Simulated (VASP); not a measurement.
# ScAlN2 (I4_1/amd) in VASP: notebook

Runs on ScAlN2. Level: PBE. Tasks: single point.

Program: VASP 6.6.1. These are calculated values, not measurements. Logs are shortened: lines on timing, memory, paths and dates and some standing lists are left out, and cuts for length are marked.

### 1 The structure

The structure is tetragonal, space group I4_1/amd (No. 141). The conventional cell has a = 4.399 Å, b = 4.399 Å, c = 8.397 Å, α = 90.00°, β = 90.00°, γ = 90.00°. Around Sc (site symmetry -4m2) lie 6 N at 2.20 Å. Around Al (site symmetry -4m2) lie 6 N at 1.99 to 2.20 Å. N (site symmetry 2mm) has 3 Al at 1.99 to 2.20 Å and 3 Sc at 2.20 Å as nearest neighbours.

The cell comes from a database or a generator and needn't be the stable form of this composition.

### 2 Single point, PBE

File INCAR:

```
PREC     = Accurate       # precision mode
ENCUT    = 220            # plane-wave cutoff, eV
EDIFF    = 1E-7           # SCF threshold, eV
ISMEAR   = 0              # smearing method
SIGMA    = 0.05           # smearing width, eV
LREAL    = False          # projectors in reciprocal space
LASPH    = True           # aspherical terms in the spheres
NELM     = 100            # most SCF steps
ALGO     = Normal         # electronic algorithm
ISIF     = 2              # what is computed and relaxed
LWAVE    = False          # write WAVECAR
LCHARG   = False          # write CHGCAR
GGA      = PE             # functional
ADDGRID  = False
```

File KPOINTS:

```
regular mesh
0
Gamma
  6 6 6
```

File POSCAR:

```
ScAlN2
1.0
   -2.1994840000      2.1994840000      4.1986215000
    2.1994840000     -2.1994840000      4.1986215000
    2.1994840000      2.1994840000     -4.1986215000
Sc Al N
2 2 4
Direct
    0.0000000000      0.0000000000      0.0000000000
    0.7500000000      0.2500000000      0.5000000000
    0.5000000000      0.5000000000      0.0000000000
    0.2500000000      0.7500000000      0.5000000000
    0.7375140000      0.7375140000      0.0000000000
    0.0124860000      0.5124860000      0.5000000000
    0.2624860000      0.2624860000      0.0000000000
    0.4875140000      0.9875140000      0.5000000000
```

Potentials or basis: VASP PAW PBE potentials, release 64 (Sc_sv, Al, N).

Launch:

```bash
$ cat potpaw_PBE.64/Sc_sv/POTCAR potpaw_PBE.64/Al/POTCAR potpaw_PBE.64/N/POTCAR > POTCAR
$ mpirun -np 1 vasp_std > vasp.out
```

OUTCAR:

```text
PREC = Accurate
   ENCUT = 220
   EDIFF = 1E-7
   ISMEAR = 0
   LREAL = False
   LASPH = True
   NELM = 100
   ISIF = 2
   GGA = PE

 Found     30 irreducible k-points:

 Following reciprocal coordinates:
            Coordinates               Weight
  0.000000  0.000000  0.000000      1.000000
  0.166667  0.000000 -0.000000      8.000000
  0.333333  0.000000  0.000000      8.000000
  0.500000 -0.000000  0.000000      4.000000
  0.166667  0.166667  0.000000      8.000000
  0.333333  0.166667 -0.000000     16.000000
   k-points           NKPTS =     30   k-points in BZ     NKDIM =     30   number of bands    NBANDS=     29
   number of dos      NEDOS =    301   number of ions     NIONS =      8
   total plane-waves  NPLWV =  21952
   dimension x,y,z NGX =    28 NGY =   28 NGZ =   28
   dimension x,y,z NGXF=    56 NGYF=   56 NGZF=   56
   ions per type =               2   2   4
   NGX,Y,Z   is equivalent  to a cutoff of   8.91,  8.91,  8.91 a.u.
   NGXF,Y,Z  is equivalent  to a cutoff of  17.82, 17.82, 17.82 a.u.
 SYSTEM =  unknown system
   PREC   = accura    normal or accurate (medium, high low for compatibility)
   ISTART =      0    job   : 0-new  1-cont  2-samecut
   ICHARG =      2    charge: 1-file 2-atom 10-const
   ISPIN  =      1    spin polarized calculation?
   LNONCOLLINEAR =      F non collinear calculations
   LSORBIT =      F    spin-orbit coupling
   LASPH  =      T    aspherical Exc in radial PAW
   ENCUT  =  220.0 eV  16.17 Ry    4.02 a.u.   6.32  6.32  6.32*2*pi/ulx,y,z
   NELM   =    100;   NELMIN=  2; NELMDL= -5     # of ELM steps
   EDIFF  = 0.1E-06   stopping-criterion for ELM
   LREAL  =      F    real-space projection
   EDIFFG = 0.1E-05   stopping-criterion for IOM
   NSW    =      0    number of steps for IOM
   IBRION =     -1    ionic relax: 0-MD 1-quasi-New 2-CG
   NFREE  =      0    steps in history (QN), initial steepest desc. (CG)
   ISIF   =      2    stress and relaxation
   ISYM   =      2    0-nonsym 1-usesym 2-fastsym
   POTIM  = 0.5000    time-step for ionic-motion
   TEBEG  =    0.0;   TEEND  =   0.0 temperature during run
   PSTRESS=    0.0 pullay stress
   NELECT =      48.0000    total number of electrons
   NUPDOWN=      -1.0000    fix difference up-down
   EMIN   =  10.00;   EMAX   =-10.00  energy-range for DOS
   EFERMI =   0.00;   METHOD = LEGACY
   ISMEAR =     0;   SIGMA  =   0.05  broadening in eV -4-tet -1-fermi 0-gaus
   EFERMI_NEDOS =   21; number of points for ismear=-14 and -15
   IALGO  =     38    algorithm
   IMIX   =      4    mixing-type and parameters
     AMIX     =   0.40;   BMIX     =  1.00
     AMIX_MAG =   1.60;   BMIX_MAG =  1.00
  volume/ion in A,a.u.               =      10.16        68.54
  Fermi-wavevector in a.u.,A,eV,Ry     =   1.373681  2.595880 25.674176  1.886999
  Thomas-Fermi vector in A             =   2.499176
   LORBIT       =      0    0 simple, 1 ext, 2 COOP (PROOUT), +10 PAW based schemes
   GGA     = PE    functional components
   LHFCALC =     F    Hartree Fock is set to
   AEXX    =    0.0000 exact exchange contribution
   IVDW    =     0    specifies the selected vdW correction
   LEPSILON=     F    determine dielectric tensor
   LRPA    =     F    only Hartree local field effects (RPA)
 non-spin polarized calculation
 Gauss-broadening in eV      SIGMA  =   0.05
  energy-cutoff  :      220.00
  volume of cell :       81.25
 maximum number of plane-waves:       623
 NGX is ok and might be reduce to    28
   NGX = 13   NGY = 13   NGZ = 13

 number of electron      47.9999975 magnetization

 Free energy of the ion-electron system (eV)
  ---------------------------------------------------
  ext. energy  EPLUGINS =         0.00000000
  ---------------------------------------------------
  free energy    TOTEN  =       -65.12297587 eV

  energy without entropy =      -65.12297587  energy(sigma->0) =      -65.12297587

 E-fermi :   7.5797     XC(G=0): -11.9495

 val. band max:        7.2636007342   @ k =   0.0000   0.0000   0.0000
 cond. band min:       8.3045844997   @ k =   0.5000   0.5000   0.5000
 fundamental gap:      1.0409837655
 Fermi energy:         7.5796942778

 k-point     1 :       0.0000    0.0000    0.0000
  band No.  band energies     occupation
      1     -40.7761      2.00000
      2     -40.6624      2.00000
      3     -19.7040      2.00000
      4     -19.5459      2.00000
      5     -19.5459      2.00000
      6     -19.3871      2.00000
[... 21 lines left out ...]
     28      10.8015      0.00000
     29      11.3297      0.00000

 k-point     2 :       0.1667    0.0000   -0.0000
  band No.  band energies     occupation
      1     -40.7656      2.00000
      2     -40.6631      2.00000
      3     -19.7060      2.00000
      4     -19.5775      2.00000
      5     -19.5526      2.00000
      6     -19.3890      2.00000
[... 21 lines left out ...]
     28      11.4364      0.00000
     29      11.4421      0.00000

 k-point     3 :       0.3333    0.0000    0.0000
  band No.  band energies     occupation
      1     -40.7521      2.00000
      2     -40.6770      2.00000
      3     -19.7143      2.00000
      4     -19.6365      2.00000
      5     -19.5657      2.00000
      6     -19.3846      2.00000
[... 21 lines left out ...]
     28      11.8521      0.00000
     29      12.0830      0.00000

 k-point     4 :       0.5000   -0.0000    0.0000
  band No.  band energies     occupation
      1     -40.7428      2.00000
      2     -40.6851      2.00000
      3     -19.7182      2.00000
      4     -19.6665      2.00000
      5     -19.5707      2.00000
      6     -19.3761      2.00000
[... 21 lines left out ...]
     28      11.8588      0.00000
     29      11.9943      0.00000

 k-point     5 :       0.1667    0.1667    0.0000
  band No.  band energies     occupation
      1     -40.7566      2.00000
      2     -40.6711      2.00000
      3     -19.6992      2.00000
      4     -19.6184      2.00000
      5     -19.5596      2.00000
      6     -19.3994      2.00000
[... 21 lines left out ...]
     28      11.4226      0.00000
     29      12.0730      0.00000

 k-point     6 :       0.3333    0.1667   -0.0000
  band No.  band energies     occupation
      1     -40.7419      2.00000
      2     -40.6855      2.00000
      3     -19.7089      2.00000
      4     -19.6715      2.00000
      5     -19.5637      2.00000
      6     -19.4147      2.00000
[... 21 lines left out ...]
     28      11.7431      0.00000
     29      12.2002      0.00000

 [... further k-points ...]

------------------------ aborting loop because EDIFF is reached ----------------------------------------

  FORCE on cell =-STRESS in cart. coord.  units (eV):
  Direction    XX          YY          ZZ          XY          YZ          ZX
  --------------------------------------------------------------------------------------
  -------------------------------------------------------------------------------------
  Total      -31.1451080    -31.1451080    -30.2733679      0.0000000      0.0000000      0.0000000
  in kB     -614.1749411   -614.1749411   -596.9844100      0.0000000      0.0000000      0.0000000
  external PRESSURE =    -608.4447641 kB  Pullay stress =       0.0000000 kB

 VOLUME and BASIS-vectors are now :
 -----------------------------------------------------------------------------
  energy-cutoff  :      220.00
  volume of cell :       81.25
      direct lattice vectors                 reciprocal lattice vectors
    -2.199484000  2.199484000  4.198621500     0.000000000  0.227326046  0.119086705
     2.199484000 -2.199484000  4.198621500     0.227326046  0.000000000  0.119086705
     2.199484000  2.199484000 -4.198621500     0.227326046  0.227326046  0.000000000

 POSITION                                       TOTAL-FORCE (eV/Angst)
 -----------------------------------------------------------------------------------
      0.00000      0.00000      0.00000        -0.000000     -0.000000      0.000000
      0.00000      2.19948      2.09931        -0.000000     -0.000000      0.000000
      0.00000      0.00000      4.19862        -0.000000     -0.000000      0.000000
      2.19948      0.00000      2.09931        -0.000000     -0.000000      0.000000
      0.00000      0.00000      6.19308         0.000000      0.000000      0.058894
      2.19948      0.00000      0.10485         0.000000      0.000000     -0.058894
      0.00000      0.00000      2.20416        -0.000000     -0.000000     -0.058894
      2.19948      0.00000      4.09377        -0.000000     -0.000000      0.058894
 -----------------------------------------------------------------------------------
    total drift:                                0.000000      0.000000     -0.000000

  FREE ENERGIE OF THE ION-ELECTRON SYSTEM (eV)
  ---------------------------------------------------
  free  energy   TOTEN  =       -65.1229758660 eV

  energy  without entropy=      -65.1229758660  energy(sigma->0) =      -65.12297587
```

OSZICAR:

```text
N       E                     dE             d eps       ncg     rms          rms(c)
DAV:   1     0.353969236726E+03    0.35397E+03   -0.13710E+04  1884   0.891E+02
DAV:   2    -0.270102340586E+02   -0.38098E+03   -0.37188E+03  2084   0.420E+02
DAV:   3    -0.718588891926E+02   -0.44849E+02   -0.42497E+02  2760   0.115E+02
DAV:   4    -0.736419806930E+02   -0.17831E+01   -0.17710E+01  2576   0.230E+01
DAV:   5    -0.736707158098E+02   -0.28735E-01   -0.28689E-01  2550   0.332E+00    0.243E+01
DAV:   6    -0.653944431125E+02    0.82763E+01   -0.36488E+01  2544   0.448E+01    0.119E+01
DAV:   7    -0.652498290895E+02    0.14461E+00   -0.16900E+00  2339   0.802E+00    0.678E+00
DAV:   8    -0.651310566890E+02    0.11877E+00   -0.27205E-01  2182   0.303E+00    0.700E-01
DAV:   9    -0.651238829476E+02    0.71737E-02   -0.27269E-02  2488   0.104E+00    0.349E-01
DAV:  10    -0.651232502302E+02    0.63272E-03   -0.79887E-03  2528   0.754E-01    0.150E-01
DAV:  11    -0.651229848291E+02    0.26540E-03   -0.20524E-03  2584   0.367E-01    0.463E-02
DAV:  12    -0.651229860375E+02   -0.12084E-05   -0.18924E-04  2520   0.958E-02    0.290E-02
DAV:  13    -0.651229764789E+02    0.95586E-05   -0.73979E-05  2560   0.857E-02    0.630E-03
DAV:  14    -0.651229761686E+02    0.31036E-06   -0.80035E-06  2539   0.285E-02    0.686E-03
DAV:  15    -0.651229758664E+02    0.30218E-06   -0.15206E-06  2552   0.126E-02    0.103E-03
DAV:  16    -0.651229758660E+02    0.41837E-09   -0.71058E-08  1315   0.193E-03
   1 F= -.65122976E+02 E0= -.65122976E+02  d E =-.114767E-20
```

stdout:

```text
POSCAR found type information on POSCAR ScAlN
 POSCAR found :  3 types and       8 ions
 scaLAPACK will be used
 LDA part: xc-table for (Slater+PW92), standard interpolation
 POSCAR, INCAR and KPOINTS ok, starting setup
 FFT: planning ... GRIDC
 FFT: planning ... GRID_SOFT
 FFT: planning ... GRID
 WAVECAR not read
 entering main loop
```

Wall time 37 s (1 thread of AMD EPYC 7R13 (Zen 3), shared host); peak memory 0.13 GiB.

The run converged, but a check on its numbers failed (symmetry, net force, bounds or a known fault of this set-up), so they aren't taken as properties of the crystal.

Caveat: the cutoff lies under the usual one of these potentials, so the numbers hold a large basis-set error; the pressure on the cell as given is tens of GPa.

### 3 Single point, PBE

Edit INCAR of step 2 so:

```diff
@@ -1,3 +1,3 @@
 PREC     = Accurate       # precision mode
-ENCUT    = 220            # plane-wave cutoff, eV
+ENCUT    = 400            # plane-wave cutoff, eV
 EDIFF    = 1E-7           # SCF threshold, eV
```

File KPOINTS:

```
regular mesh
0
Gamma
  5 5 5
```

POSCAR is that of step 2.

Potentials or basis: VASP PAW PBE potentials, release 64 (Sc_sv, Al, N).

Launch:

```bash
$ cat potpaw_PBE.64/Sc_sv/POTCAR potpaw_PBE.64/Al/POTCAR potpaw_PBE.64/N/POTCAR > POTCAR
$ mpirun -np 1 vasp_std > vasp.out
```

OUTCAR:

```text
PREC = Accurate
   ENCUT = 400
   EDIFF = 1E-7
   ISMEAR = 0
   LREAL = False
   LASPH = True
   NELM = 100
   ISIF = 2
   GGA = PE

 Found     18 irreducible k-points:

 Following reciprocal coordinates:
            Coordinates               Weight
  0.000000  0.000000  0.000000      1.000000
  0.200000 -0.000000  0.000000      8.000000
[... 278 lines left out ...]
  -------------------------------------------------------------------------------------
  Total       -1.8316666     -1.8316666     -1.7434352      0.0000000      0.0000000      0.0000000
  in kB      -36.1200774    -36.1200774    -34.3801724      0.0000000      0.0000000      0.0000000
  external PRESSURE =     -35.5401091 kB  Pullay stress =       0.0000000 kB

 VOLUME and BASIS-vectors are now :
 -----------------------------------------------------------------------------
  energy-cutoff  :      400.00
  volume of cell :       81.25
      direct lattice vectors                 reciprocal lattice vectors
    -2.199484000  2.199484000  4.198621500     0.000000000  0.227326046  0.119086705
     2.199484000 -2.199484000  4.198621500     0.227326046  0.000000000  0.119086705
     2.199484000  2.199484000 -4.198621500     0.227326046  0.227326046  0.000000000

 POSITION                                       TOTAL-FORCE (eV/Angst)
 -----------------------------------------------------------------------------------
      0.00000      0.00000      0.00000         0.000000      0.000000      0.000000
      0.00000      2.19948      2.09931         0.000000      0.000000      0.000000
      0.00000      0.00000      4.19862         0.000000      0.000000      0.000000
      2.19948      0.00000      2.09931         0.000000      0.000000      0.000000
      0.00000      0.00000      6.19308        -0.000000     -0.000000     -0.008050
      2.19948      0.00000      0.10485         0.000000      0.000000      0.008050
      0.00000      0.00000      2.20416         0.000000      0.000000      0.008050
      2.19948      0.00000      4.09377        -0.000000     -0.000000     -0.008050
 -----------------------------------------------------------------------------------
    total drift:                               -0.000000      0.000000     -0.000000

  FREE ENERGIE OF THE ION-ELECTRON SYSTEM (eV)
  ---------------------------------------------------
  free  energy   TOTEN  =       -64.8587595387 eV

  energy  without entropy=      -64.8587595387  energy(sigma->0) =      -64.85875954
```

OSZICAR:

```text
N       E                     dE             d eps       ncg     rms          rms(c)
DAV:   1     0.564636537172E+03    0.56464E+03   -0.18470E+04  1060   0.140E+03
DAV:   2     0.187413413539E+02   -0.54590E+03   -0.53662E+03  1252   0.548E+02
DAV:   3    -0.720271404131E+02   -0.90768E+02   -0.86545E+02  1774   0.182E+02
DAV:   4    -0.774956681809E+02   -0.54685E+01   -0.54300E+01  1640   0.448E+01
DAV:   5    -0.776021741010E+02   -0.10651E+00   -0.10594E+00  1664   0.794E+00    0.239E+01
DAV:   6    -0.648732042331E+02    0.12729E+02   -0.70665E+01  1560   0.589E+01    0.984E+00
DAV:   7    -0.649534289416E+02   -0.80225E-01   -0.31738E+00  1656   0.132E+01    0.649E+00
DAV:   8    -0.648819061180E+02    0.71523E-01   -0.60412E-01  1504   0.532E+00    0.128E+00
DAV:   9    -0.648609866053E+02    0.20920E-01   -0.63763E-02  1496   0.140E+00    0.609E-01
DAV:  10    -0.648586125268E+02    0.23741E-02   -0.19683E-02  1560   0.105E+00    0.131E-01
DAV:  11    -0.648587747020E+02   -0.16218E-03   -0.60352E-04  1600   0.214E-01    0.450E-02
DAV:  12    -0.648587606388E+02    0.14063E-04   -0.70514E-05  1688   0.680E-02    0.127E-02
DAV:  13    -0.648587601536E+02    0.48521E-06   -0.12482E-05  1552   0.434E-02    0.574E-03
DAV:  14    -0.648587596216E+02    0.53203E-06   -0.37133E-06  1568   0.227E-02    0.362E-03
DAV:  15    -0.648587595387E+02    0.82893E-07   -0.41968E-07  1040   0.848E-03
   1 F= -.64858760E+02 E0= -.64858760E+02  d E =-.170762E-18
```

It took 46 s on 1 thread of AMD EPYC 7R13 (Zen 3), shared host; peak memory 0.17 GiB.

These settings aren't checked as converged: the numbers below hold their error.

What came out:

- Free energy: -64.8588 eV
- Largest force: 0.008 eV/Å
- Band gap on the k mesh: 1.05 eV, direct

Caveat: the cutoff is under 1.25 times the usual one of these potentials, so pressure, stress and relaxed cells hold a basis-set (Pulay) error; an odd mesh through Γ misses points on the zone boundary, where band edges often lie.

### 4 Single point, PBE

Edit INCAR of step 3 so:

```diff
@@ -1,3 +1,3 @@
 PREC     = Accurate       # precision mode
-ENCUT    = 400            # plane-wave cutoff, eV
+ENCUT    = 650            # plane-wave cutoff, eV
 EDIFF    = 1E-7           # SCF threshold, eV
```

File KPOINTS:

```
regular mesh
0
Gamma
  4 4 4
```

POSCAR is that of step 3.

Launch:

```bash
$ cat potpaw_PBE.64/Sc_sv/POTCAR potpaw_PBE.64/Al/POTCAR potpaw_PBE.64/N/POTCAR > POTCAR
$ mpirun -np 1 vasp_std > vasp.out
```

Run time: 75 s. Hardware: 1 thread of AMD EPYC 7R13 (Zen 3), shared host; peak memory 0.3 GiB.

These settings aren't checked as converged: the numbers below hold their error.

What came out:

```
Free energy            : -64.8585 eV
Pressure               : -0.1 GPa
Band gap on the k mesh : 0.95 eV, indirect (least direct gap 1.05 eV)
```

Caveat: the k mesh is coarse (spacing up to 0.50 Å⁻¹), so the values aren't converged.

### 5 Single point, PBE

Edit INCAR of step 4 so:

```diff
@@ -1,3 +1,3 @@
 PREC     = Accurate       # precision mode
-ENCUT    = 650            # plane-wave cutoff, eV
+ENCUT    = 400            # plane-wave cutoff, eV
 EDIFF    = 1E-7           # SCF threshold, eV
```

File KPOINTS:

```
regular mesh
0
Gamma
  6 6 6
```

POSCAR is that of step 4.

Launch:

```bash
$ cat potpaw_PBE.64/Sc_sv/POTCAR potpaw_PBE.64/Al/POTCAR potpaw_PBE.64/N/POTCAR > POTCAR
$ mpirun -np 1 vasp_std > vasp.out
```

Run time: 72 s. Hardware: 1 thread of AMD EPYC 7R13 (Zen 3), shared host; peak memory 0.18 GiB.

The run converged, but some of its settings lie outside the range that counts as converged, so its numbers aren't taken as properties of the crystal.

What came out:

| Quantity | Value |
| --- | --- |
| Free energy | -64.8575 eV |
| Largest force | 0.008 eV/Å |
| Band gap on the k mesh | 0.96 eV, indirect (least direct gap 1.05 eV) |

Caveat: the cutoff is under 1.25 times the usual one of these potentials, so pressure, stress and relaxed cells hold a basis-set (Pulay) error.
